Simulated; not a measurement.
BiSe, DFT, PBEsol, all-electron LAPW, scalar-relativistic, run on 1 thread of Arm Neoverse V1 on a shared host.

The cell is COD entry 9008603, as deposited and not checked against the literature; nothing was relaxed. The listed cell was then made from it by scaling, straining or moving an atom.

Command: `dft run input.yaml --threads 1 --pin off --max-ram 3072MiB --backend cpu --events-out ev --progress --plain --runs-dir out`

```yaml
crystal:
  lattice:
    - [0.0, 2.9748987232, 2.9748987232]
    - [2.9748987232, 0.0, 2.9748987232]
    - [2.9748987232, 2.9748987232, 0.0]
  atoms:
    - { symbol: Bi, position: [0.0, 0.0, 0.0] }
    - { symbol: Se, position: [0.5, 0.5, 0.5] }
kpoints:
  mp_grid: { grid: [8, 8, 8] }
  band_path:
    path:
      - [0.0, 0.0, 0.0]
      - [0.5, 0.0, 0.5]
      - [0.625, 0.25, 0.625]
      - [0.375, 0.375, 0.75]
      - [0.0, 0.0, 0.0]
      - [0.5, 0.5, 0.5]
      - [0.5, 0.25, 0.75]
      - [0.5, 0.0, 0.5]
    npoints: 5
scf:
  occupations: { method: fermi_dirac, width: 0.01 }
hamiltonian:
  xc: pbesol
  pseudopotentials: { kind: all_electron, lapw: { basis_error: 0.001 } }
output:
  forces: true
  stress: true
  eigenvalues: true
```

Task: How large is the problem that the program sets up?

Result: 29 irreducible k-points, 331 plane waves at Γ, 37 bands.

Task: Estimate the wall time and the peak memory.

Result: 13 s of wall time for 8 SCF iterations, with a peak of 0.31 GiB. Times on shared machines scatter by tens of per cent.
